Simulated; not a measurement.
Method: DFT PBE, scalar-relativistic, plane waves, PAW. All cells share a 420 eV cutoff and Γ-centred k meshes spaced at most about 0.3 Å⁻¹ (about 0.25 or finer for metals, 2π included). No spin polarisation.

Temperature and zero-point effects are left out.

Compare these two cells of LaHg, each relaxed at this level.

A. Space group R-3m (No. 166), trigonal, a = 3.960 Å, c = 14.432 Å. La is surrounded by 6 Hg at 3.32 Å and 6 La at 3.96 Å; Hg is surrounded by 6 La at 3.32 Å and 6 Hg at 3.96 Å.

B. Space group Fm-3m (No. 225), cubic, a = 6.517 Å. La has 6 Hg at 3.26 Å; Hg is surrounded by 6 La at 3.26 Å.

**Question.** Which form is favoured at zero pressure, and by what margin per atom?

**Answer.** A is lower, by 86 meV/atom. A has the CuPt (L1_1) type, space group R-3m (No. 166), 32.7 Å³/atom and no gap on its mesh; B has the rock salt type, space group Fm-3m (No. 225), 34.6 Å³/atom and no gap. Counting all near atoms (those within 1.25 times the shortest distance at each site; a plus sign parts nearer from farther groups), A has La 6+6, Hg 6+6 and B has La 6, Hg 6. The denser one is the lower, and pressure would at first widen the difference. Both come from invented guesses. The lowest form computed isn't among them: it has the caesium chloride type, space group Pm-3m (No. 221), 30.0 Å³/atom, is reached from a Materials Project cell and lies 168 meV/atom below the best shown.

These runs have no spin–orbit coupling, which can matter for Hg. Cells relaxed within their symmetry can be saddle points. Some candidate types were left out of the draw beforehand, so a known form may be missing.
